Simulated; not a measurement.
A first try at a point defect in a supercell of Os, space group P6_3/mmc, using the program's Python interface.

`os.extxyz`
```text
2
Lattice="2.7341 0.0 0.0 -1.36705 2.36780006 0.0 0.0 0.0 4.3197" Properties=species:S:1:pos:R:3 pbc="T T T"
Os   -0.00000000    1.57853337    1.07992500
Os    1.36705000    0.78926669    3.23977500
```

The script, `os_defect.py`:
```python
'''A substitution in a supercell of Os, against the perfect cell.'''

from dataclasses import dataclass

import dft
import numpy as np


@dataclass
class RunConfig:
    functional: str = 'PBE'
    k_length: int = 11


settings = RunConfig()

system = dft.Crystal.from_extxyz('os.extxyz')
host = system.supercell(2)
defective = host.substitution('Ir', at=(1 / 3, 2 / 3, 0.25), replaces='Os')

def settled(structure):
    return (
        structure.calculation()
        .functional(settings.functional)
        .basis(35 * dft.Ry)
        .kpoints(length=settings.k_length)
        .band_table()
    )


perfect = settled(host).run(threads=1).report
base = (
    settled(defective)
    .relax(force_tolerance=0.02, max_steps=30)
)
result = base.run(threads=1)
summary = result.report

n_host, n_defect = len(perfect['lattice']['sites']), len(summary['lattice']['sites'])
print(f'perfect cell: {n_host} atoms, F = {perfect["free_energy_ev"]:.4f} eV')
print(f'defect cell:  {n_defect} atoms, F = {summary["free_energy_ev"]:.4f} eV')
# chemical potentials are still to be added to this difference
print(f'difference {summary["free_energy_ev"] - perfect["free_energy_ev"]:.4f} eV (no chemical potentials)')

for label, run in (('perfect', perfect), ('defect', summary)):
    levels, filled = np.array(run['eigenvalues_ev'][0]), np.array(run['occupations'][0])
    top = int(np.argmin(np.abs(levels - run['fermi_energy_ev'])))
    window = slice(max(top - 3, 0), top + 4)
    print(label, 'levels near E_F at the first k-point:', ', '.join(f'{e - run["fermi_energy_ev"]:.2f} ({f:.2f})' for e, f in zip(levels[window], filled[window])))

for site in result.lattice.sites:
    print(f'{site.symbol:2s}', ' '.join(f'{v:8.4f}' for v in site.position_ang))
```

```console
$ python os_defect.py
Traceback (most recent call last):
  File "os_defect.py", line 31, in <module>
    perfect = settled(host).run(threads=1).report
              ~~~~~~~~~~~~~~~~~^^^^^^^^^^^
  ...
dft.RefusalError: YAML parse error: `scf.occupations.method` is required: fixed only where the cell keeps a band gap throughout the run, explicit beside scf.occupations.values (under evaluate: without them), else a smearing such as fermi_dirac (scf.occupations.width is optional; its entry in the input reference gives the default)
$ echo $?
1
```
(Library frames cut from the traceback.)

Find the fault and give the corrected script.

The fault: the occupations aren't stated. The change:

```diff
--- before
+++ after
@@ -12,2 +12,4 @@
     k_length: int = 11
+    filling: str = 'cold'
+    sigma: float = 0.15
 
@@ -26,2 +28,3 @@
         .kpoints(length=settings.k_length)
+        .occupations(settings.filling, width=settings.sigma)
         .band_table()
```

The mended script runs so:

`python os_defect.py` gives:
```text
perfect cell: 16 atoms, F = -182154.6453 eV
defect cell:  16 atoms, F = -182705.6500 eV
difference -551.0047 eV (no chemical potentials)
perfect levels near E_F at the first k-point: -0.03 (1.08), -0.03 (1.08), -0.03 (1.08), -0.03 (1.08), 0.13 (0.09), 1.08 (0.00), 1.08 (0.00)
defect levels near E_F at the first k-point: -0.09 (1.69), -0.08 (1.62), -0.03 (1.12), -0.03 (1.12), 0.14 (0.08), 0.92 (0.00), 0.92 (0.00)
Ir   0.0000   1.5785   1.0799
Os   1.3578   0.7946   3.2526
Os   0.0000   1.5785   5.3996
Os   1.3578   0.7946   7.5466
Os  -1.3676   3.9460   1.0799
Os  -0.0000   3.1463   3.2526
Os  -1.3689   3.9452   5.3996
Os  -0.0000   3.1463   7.5466
Os   2.7341   1.5792   1.0799
Os   4.1104   0.7946   3.2526
Os   2.7341   1.5807   5.3996
Os   4.1104   0.7946   7.5466
Os   1.3676   3.9460   1.0799
Os   2.7341   3.1571   3.2372
Os   1.3689   3.9452   5.3996
Os   2.7341   3.1571   7.5621
```

Absolute energies stand on the zero of these potentials, so only differences at equal settings mean something. A total without «per atom» is that of the whole cell that was run. The computed bands are complete only to about 3.5 eV above the Fermi level. For a metal this mesh is far too coarse, so the numbers only illustrate the procedure. The difference holds no chemical potentials. Errors of mesh and smearing per atom add up over the supercell, so the energy can be off by tenths of an eV. Each cell's levels count from its own Fermi level and aren't aligned; one k-point can hide that the defect cell is metallic. Levels are Kohn-Sham eigenvalues on this mesh, without spin-orbit coupling. The supercell is small, so the defect meets its images and the energies aren't those of an isolated defect; a partly filled defect level may also lower its energy by spin or distortion. For a charged cell the difference holds no correction, alignment or term for the electrons' reservoir. The whole script took 25 s on 1 thread of Intel(R) Xeon(R) Platinum 8488C (Sapphire Rapids) (shared host), peak memory 0.68 GiB.
